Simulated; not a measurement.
# Relaxation of HfRu

Method: DFT PBEsol, scalar-relativistic, plane waves, PAW. Run with 420 eV cutoff, 16×16×16 k-mesh, Gaussian smearing of 0.10 eV, no spin polarisation.

What was changed: uniaxial strain along c, with a, b and atoms relaxed: +1.0 %.

Spin–orbit coupling is left out, which can shift energies with elements as heavy as these.

Command:

```bash
dft run input.yaml --threads 1 --pin off --max-ram 2560MiB --backend cpu --events-out ev --progress --plain --runs-dir out
```

Input:

```yaml
crystal:
  lattice:
    - [3.2007458887, 0.0, 0.0]
    - [0.0, 3.2007458887, 0.0]
    - [0.0, 0.0, 3.2408554863]
  atoms:
    - { symbol: Hf, position: [0.0, 0.0, 0.0] }
    - { symbol: Ru, position: [0.5, 0.5, 0.5] }
basis:
  ecutwfc: 420
kpoints:
  mp_grid: { grid: [16, 16, 16] }
hamiltonian:
  xc: pbesol
scf:
  occupations: { method: gaussian, width: 0.1 }
output:
  forces: true
  stress: true
  eigenvalues: true
relax:
  adjacent_minimum: "off"
  f_tol: 0.008
  max_steps: 40
  cell: { stress_tol: 0.015, fix: [c, angles] }
```

F is the free energy. Steps run on the plane waves of an earlier cell, but the last one, and at times one on the way, on a freshly chosen basis, so a repeated geometry can differ a little in energy. The held parts of the cell keep their stress, so P needn't end at zero.

Steps:

```
step F − F(1) (eV) largest force component (eV/Å) V (Å³/atom) P (GPa)
   1         0.0000                           0.000       16.601    -1.07
   2         0.0000                           0.000       16.611    -1.21
   3         0.0000                           0.000       16.604    -1.11
   4         0.0000                           0.000       16.604    -1.11
```

Relaxed structure:

```
CELL_PARAMETERS angstrom
3.20105 0.00000 0.00000
0.00000 3.20105 0.00000
0.00000 0.00000 3.24086
ATOMIC_POSITIONS crystal
Hf 0.00000 0.00000 0.00000
Ru 0.50000 0.50000 0.50000
```

The structure is tetragonal, space group P4/mmm (No. 123). Conventional cell: a = 3.201 Å, b = 3.201 Å, c = 3.241 Å, α = 90.00°, β = 90.00°, γ = 90.00°. Hf (site symmetry 4/mmm) is surrounded by 8 Ru at 2.78 Å and 6 Hf at 3.20 to 3.24 Å. Around Ru (site symmetry 4/mmm) lie 8 Hf at 2.78 Å and 6 Ru at 3.20 to 3.24 Å.

The run converged. Time: 27 s on 1 thread of AMD EPYC 9R45 96-Core Processor (Zen 5), with other jobs on the host, peak memory 0.62 GiB.